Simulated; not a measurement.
InTe: do energies and stresses tell the same story?

Method: DFT PBE, scalar-relativistic, plane waves, PAW.

Plane waves to 420 eV, a k mesh through Γ of 12×12×12 on the computed 2-atom cell and Gaussian smearing (0.10 eV); no spin polarisation.

Relaxed cell: Fm-3m, a = 6.287 Å, b = 6.287 Å, c = 6.287 Å, α = 90.00°, β = 90.00°, γ = 90.00°, 2 atoms in the primitive cell. Whether it is the stable form of this composition wasn't checked.

Energies at zero smearing and pressures from the stress tensor, at volumes with shape and atoms relaxed:
```csv
V (Å³/atom),E − E(first) (meV/atom),P (GPa)
27.332,0.00,6.97
28.264,-33.83,4.73
29.196,-55.65,2.85
30.127,-67.48,1.29
31.059,-70.99,0.00
31.991,-67.62,-1.08
32.923,-58.56,-1.97
34.165,-39.30,-2.94
```

Check P = −dE/dV between neighbouring volumes, and get the bulk modulus from the pressures alone.

With 1 eV/Å³ = 160.2 GPa:
```
middle V (Å³/atom)  −ΔE/ΔV (GPa) mean P (GPa)
            27.798         5.818         5.851
            28.730         3.751         3.792
            29.662         2.034         2.075
            30.593         0.604         0.646
            31.525        -0.581        -0.541
            32.457        -1.557        -1.527
            33.544        -2.484        -2.458
```

The two differ by 0.04 GPa at most. The mean of two end pressures misses the average over a step by about ΔV² P″/12, up to 0.03 GPa here; with that taken off 0.02 GPa remains. Around V = 31.059 Å³/atom, the two neighbours give B = −V ΔP/ΔV = 31.059 × 2.37 / 1.864 = 39.6 GPa, against B0 = 39.4 GPa from the Birch–Murnaghan fit of the energies.

Wall time of the runs with 2 atoms in the input, where recorded: PBE single point (8 runs), 5 to 28 s each; PBE cell relaxation, 29 s. They ran on one thread of Arm Neoverse V1. Launch command: `dft run input.yaml --threads 1 --pin off --max-ram 2560MiB --backend cpu --events-out ev --progress --plain --runs-dir out`. Each time covers all that its run computed. The hosts were shared with other jobs. The program was a development build.
